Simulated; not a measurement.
LiSi:

```
Si Li
1.0
     0.00000    3.11061    3.11061
     3.11061    0.00000    3.11061
     3.11061    3.11061    0.00000
Si Li
2 2
Direct
  0.50000 0.50000 0.50000
  0.75000 0.75000 0.75000
  0.25000 0.25000 0.25000
  0.00000 0.00000 0.00000
```

The cell comes from a database or a generator and needn't be the stable form of this composition.

```yaml
Program: an electronic-structure code
Task: relaxation of cell and atoms
Functional: LDA
Potentials_or_basis: built-in PAW
Cutoff: "420 eV (not typed: the program's choice for these potentials)"
k_mesh: 5 × 5 × 5
Occupations: fermi-dirac, width 0.05 eV
Spin: no spin polarisation
```

At the start: volume 15.05 Å³/atom.

Problem. How do energy, volume and symmetry change on relaxing?

Solution. It ends after 5 steps and the volume is 13.63 Å³/atom (-9.4 %); space group Fd-3m (No. 227, to 0.05 Å).

The path:
```tsv
step	energy change (eV)	largest force (eV/Å)	volume (Å³)
1	0.0000	0.0000	60.20
2	-0.0853	0.0000	55.20
3	-0.0869	0.0000	54.37
4	-0.0869	0.0000	54.52
5	-0.0863	0.0000	54.52
```

Final structure:
```
Si Li
1.0
     0.00000    3.00966    3.00966
     3.00966    0.00000    3.00966
     3.00966    3.00966    0.00000
Si Li
2 2
Direct
  0.50000 0.50000 0.50000
  0.75000 0.75000 0.75000
  0.25000 0.25000 0.25000
  0.00000 0.00000 0.00000
```

Caveat: the plane-wave basis is chosen anew once the cell has moved, so the energies of steps on either side of that aren't comparable; the PAW data sets come from PBE, with cores solved anew for the run's functional, which leaves a small shift of forces and pressure.

Cost: the LDA cell relaxation behind this (4 atoms in its input) took 3.3 s of wall time on 2 threads of Intel Xeon at 2.7 GHz, with a peak memory of 0.32 GiB. The command was `dft run input.yaml --threads 2 --pin off --max-ram 5632MiB --backend cpu --events-out ev --progress --plain --runs-dir out`. The host was shared with other jobs. The program was a development build.
